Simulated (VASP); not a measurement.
# GeSe: restarted molecular dynamics, 2 variants

GeSe, Pnma (no. 62), 16 atoms in the cell. PBE, molecular dynamics; PAW potentials Se, Ge (PBE set).

| Restart from | Temperature at the end (K) | The same without a restart (K) | Potential energy at the end (eV/atom) | The same without a restart (eV/atom) | Electronic steps in the first step after the restart | Time (s) |
|---|---|---|---|---|---|---|
| CONTCAR with velocities, WAVECAR read | 291.0 | 291.0 | -4.11289 | -4.11289 | 4 | 466 |
| CONTCAR with velocities, no WAVECAR | 291.0 | 291.0 | -4.11289 | -4.11289 | 13 | 491 |

Limits: 180 fs of 16 atoms are too short for converged averages; the cell is only 4.4 Å across, so each atom moves in step with near copies of itself.

## Input of the first row

INCAR.step1:
```
GGA = PE
PREC = Normal
ENCUT = 210
EDIFF = 1E-6
NELMIN = 4
NELM = 60
ALGO = Normal
LREAL = Auto
LASPH = True
ISMEAR = 0
SIGMA = 0.05
ISYM = 0
LWAVE = True
LCHARG = False
IBRION = 0
NSW = 30
POTIM = 3.0
TEBEG = 600
ISIF = 2
RANDOM_SEED = 778693 0 0
MDALGO = 2
SMASS = -3
KPAR = 2
```

INCAR.step2, as INCAR.step1 but for:
```
- LWAVE = True
+ LWAVE = False
```

KPOINTS:
```
k-points
0
Monkhorst-Pack
  1 2 2
```

POSCAR.step1:
```
GeSe
1.0
   10.7900000000      0.0000000000      0.0000000000
    0.0000000000      7.6400000000      0.0000000000
    0.0000000000      0.0000000000      4.3800000000
Se Ge
8 8
Direct
    0.1480000000      0.1250000000      0.5030000000
    0.1480000000      0.6250000000      0.5030000000
    0.6480000000      0.1250000000      0.9970000000
    0.6480000000      0.6250000000      0.9970000000
    0.3520000000      0.3750000000      0.0030000000
    0.3520000000      0.8750000000      0.0030000000
    0.8520000000      0.3750000000      0.4970000000
    0.8520000000      0.8750000000      0.4970000000
    0.8790000000      0.1250000000      0.1060000000
    0.8790000000      0.6250000000      0.1060000000
    0.3790000000      0.1250000000      0.3940000000
    0.3790000000      0.6250000000      0.3940000000
    0.6210000000      0.3750000000      0.6060000000
    0.6210000000      0.8750000000      0.6060000000
    0.1210000000      0.3750000000      0.8940000000
    0.1210000000      0.8750000000      0.8940000000
```

Commands (each step's output is kept before the next begins):
```
cat potpaw_PBE.64/Se/POTCAR potpaw_PBE.64/Ge/POTCAR > POTCAR
cp INCAR.step1 INCAR
cp POSCAR.step1 POSCAR
mpirun -np 2 vasp_std > vasp.out
cp CONTCAR POSCAR
cp INCAR.step2 INCAR
mpirun -np 2 vasp_std > vasp.out
```

Changes of the last row against the first:
```
(step 1)
- LWAVE = True
+ LWAVE = False
```

VASP 6.6.1 took 466 s on 2 cores (AMD EPYC 7R43 (Zen 3)), a shared host.
